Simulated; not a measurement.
## ZnBr2: what symmetry allows forces and stress to be

```
Zn Br
1.0
     3.24618   -2.19953    0.03160
     3.24618    2.19953    0.03160
    -1.20476    0.00000    7.14070
Zn Br
1 2
Direct
  0.00000 0.00000 0.00000
  0.30945 0.30945 0.77701
  0.69055 0.69055 0.22299
```

Theory: DFT PBE, scalar-relativistic, plane waves, PAW.

Cutoff 420 eV; k points 6×6×4 on the computed 3-atom cell (Γ-centred); Gaussian smearing, width 0.02 eV; no spin polarisation.

This distorted cell has space group C2/m, with 4 operations.

Problem. Without a calculation: in which directions can each atom feel a force?

Solution. A force must be left unchanged by every operation that keeps its atom in place, so it lies in the space that those operations leave fixed. Atoms that the group maps onto each other feel forces of one size.
```
atom site symmetry operations at the site equivalent to atom allowed force (Cartesian)
 Zn1            2/m                       4                   1                                       none
 Br2              m                       2                   2  in the plane normal to (0.00, 1.00, 0.00)
 Br3              m                       2                   2  in the plane normal to (0.00, 1.00, 0.00)
```

That leaves 2 independent force components of 9. A relaxation in this cell that keeps the symmetry moves the atoms in these directions alone.

Problem. And the stress tensor?

Solution. It must be invariant under the point group, which leaves 4 independent components: yz, xy vanish.

Problem. Do the computed values obey this?

Solution. Yes. Forces (eV/Å):
```
Zn1  0.000  0.000  0.000
Br2 -0.404  0.000  0.900
Br3  0.404  0.000 -0.900
```

Stress (GPa, compression positive, xx yy zz yz xz xy): -3.78 -6.30 -4.46 0.00 1.99 0.00. The program imposes the same operations on density, forces and stress, so this confirms the analysis and is no independent test of the calculation.

The cell holds layers, and where no dispersion correction was added their binding is poorly described.

The PBE single point behind this (3 atoms in its input) needed 8.8 s on one thread (processor not recorded). The program was a development build.
